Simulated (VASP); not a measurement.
GaSb: electric field gradients with BLYP+D3(BJ)

The system is GaSb.

```xyz
2
Lattice="0.0000 3.0590 3.0590 3.0590 0.0000 3.0590 3.0590 3.0590 0.0000" Properties=species:S:1:pos:R:3 pbc="T T T"
Sb    4.5473    4.6365    4.4931
Ga   -0.0031    0.0294    0.0220
```

The cell isn't the ideal one: atoms moved at random, drawn with an rms of 0.1 Å.

```json
{"Program": "VASP 6.6.1", "Task": "electric field gradients", "Functional": "BLYP", "Dispersion": "D3(BJ)", "Potentials or basis": "VASP PAW PBE potentials, release 64 (Sb, Ga_d)", "Cutoff": "520 eV", "k mesh": "6 × 6 × 6", "Occupations": "tetrahedron", "Spin": "collinear spin, ferromagnetic start, spin-orbit coupling", "Starting moments": "[[0.0, 0.0, 0.5], [0.0, 0.0, 0.0]] μB", "Further INCAR settings": "ALGO = Normal; EDIFF = 1e-08"}
```

| Item | Value |
| --- | --- |
| Pressure | 1.0 GPa |
| Largest force | 1.077 eV/Å |
| Net moment | 0.00 μB per cell |
| Valence electrons inside the program's atomic spheres | Sb 2.54; Ga 11.66 |
| Dispersion energy per atom | -0.779 eV |

Forces on the atoms (eV/Å):
```
Sb   0.369 -0.257  0.979
Ga  -0.369  0.257 -0.979
```

Stress tensor (GPa, compression positive):
```
 1.12 -2.69  0.66
-2.69  1.15 -0.98
 0.66 -0.98  0.82
```

Moments on the atoms (μB; x, y, z):
```
Sb  0.00 0.00 0.00
Ga  0.00 0.00 0.00
```

Electric field gradients, principal values (V/Å²):
| atom | Vxx | Vyy | Vzz |
| --- | --- | --- | --- |
| 1 Sb | 1.290 | 4.071 | -5.361 |
| 2 Ga | 4.237 | 25.197 | -29.434 |

It took 6.2 min on 1 thread of Intel(R) Xeon(R) Platinum 8559C (Emerald Rapids) (shared host), peak memory 0.65 GiB.

Caveat: the PAW data sets were made with another functional, which shifts forces and pressure a little.
